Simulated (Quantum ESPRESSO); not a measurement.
Here is a Quantum ESPRESSO 7.5 calculation.

pw.in

```
&CONTROL
  calculation = 'scf'
  prefix = 'pwscf'
  outdir = './tmp'
  pseudo_dir = './pseudo'
  tprnfor = .true.
  tstress = .true.
  disk_io = 'low'
/
&SYSTEM
  ibrav = 0
  celldm(1) = 8
  nat = 2
  ntyp = 2
  ecutwfc = 45
  ecutrho = 360
  nbnd = 23
  occupations = 'smearing'
  smearing = 'fd'
  degauss = 0.00367493
  nspin = 2
  starting_magnetization(1) = 0
  starting_magnetization(2) = 0.2667
/
&ELECTRONS
  conv_thr = 4d-10
  electron_maxstep = 120
  mixing_beta = 0.3
/
ATOMIC_SPECIES
Au   196.9666 au_pbesol_v1.uspp.F.UPF
Mn    54.9380 mn_pbesol_v1.5.uspp.F.UPF
CELL_PARAMETERS alat
  0.7532271170934   0.0000000000000   0.0000000000000
  0.0000000000000   0.7532271170934   0.0000000000000
  0.0000000000000   0.0000000000000   0.7818418225040
ATOMIC_POSITIONS crystal
Au     0.0000000000    0.0000000000    0.0000000000
Mn     0.5000000000    0.5000000000    0.5000000000
K_POINTS automatic
8 8 8 0 0 0
HUBBARD {ortho-atomic}
U Au-5d 1.0
U Mn-3d 1.0
```

File pp_density.in:

```
&INPUTPP
  prefix = 'pwscf'
  outdir = './tmp'
  filplot = 'density.dat'
  plot_num = 0
/
&PLOT
  nfile = 1
  filepp(1) = 'density.dat'
  iflag = 3
  output_format = 6
  fileout = 'density.cube'
/
```

File pp_potential.in:

```
&INPUTPP
  prefix = 'pwscf'
  outdir = './tmp'
  filplot = 'potential.dat'
  plot_num = 11
/
&PLOT
  nfile = 1
  filepp(1) = 'potential.dat'
  iflag = 3
  output_format = 6
  fileout = 'potential.cube'
/
```

Contents of pp_spin.in:

```
&INPUTPP
  prefix = 'pwscf'
  outdir = './tmp'
  filplot = 'spin.dat'
  plot_num = 6
/
&PLOT
  nfile = 1
  filepp(1) = 'spin.dat'
  iflag = 3
  output_format = 6
  fileout = 'spin.cube'
/
```

Potentials or basis: GBRV 1.5 PBEsol.

Run with:

```sh
$ OMP_NUM_THREADS=1 mpirun -n 2 pw.x -nk 2 -in pw.in > pw.out
$ OMP_NUM_THREADS=1 mpirun -n 1 pp.x -in pp_density.in > pp_density.out
$ OMP_NUM_THREADS=1 mpirun -n 1 pp.x -in pp_potential.in > pp_potential.out
$ OMP_NUM_THREADS=1 mpirun -n 1 pp.x -in pp_spin.in > pp_spin.out
```

(1) What does it give for the band gap on the k mesh?

(2) Predict the net moment.

## Answers

(1) none (metal or under the smearing width).

(2) 4.32 μB per cell.

Caveat: the U is typed as a test and isn't derived for this compound.

Cost: the PBEsol+U single point behind this (2 atoms in its input) needed 40 s on 2 MPI ranks of Arm Neoverse V2. The host was shared with other jobs.
